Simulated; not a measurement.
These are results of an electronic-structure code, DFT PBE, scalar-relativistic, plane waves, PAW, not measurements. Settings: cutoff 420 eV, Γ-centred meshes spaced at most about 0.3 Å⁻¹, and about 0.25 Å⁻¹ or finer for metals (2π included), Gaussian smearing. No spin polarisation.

All energies are static (0 K, no zero-point motion).

Question: Order these relaxed structures of HfSeS by energy, lowest first, with the energy over the lowest of them.
A.

```
Hf Se S
1.0
     1.73444   -5.75585    0.00000
     1.73444    5.75585    0.00000
     0.00000    0.00000    6.37539
Hf Se S
2 2 2
Direct
  0.40095 0.59905 0.25000
  0.59905 0.40095 0.75000
  0.73071 0.26929 0.25000
  0.26929 0.73071 0.75000
  0.00000 0.00000 0.00000
  0.00000 0.00000 0.50000
```

B.

```
Hf Se S
1.0
     3.71003    0.00000    0.00000
    -1.85501    3.21298    0.00000
     0.00000    0.00000    6.87969
Hf Se S
1 1 1
Direct
  0.00000 0.00000 0.98852
  0.33333 0.66667 0.22523
  0.66667 0.33333 0.78625
```

Answer: B (0 meV/atom), A (311 meV/atom). Forms: B P3m1; A Cmcm. Counting S or Se atoms around Hf (for each partner element, those within 1.25 times its shortest distance or 1.15 times the sum of covalent radii, where it is the nearest in units of that sum or under 1.3): B has Hf 6; A has Hf 6. Origin: A, invented; B, reached from a Materials Project cell. Shaken at random and relaxed again, B came back.

Weakly bound directions are ill-defined at this level, which has no dispersion term (P3m1), and this can change margins and order among such cells. These runs have no spin–orbit coupling, which can matter for Hf. Cells without such a test can be saddle points. Some structure types and database cells were kept out of the candidates from the start, so a known form may be missing.
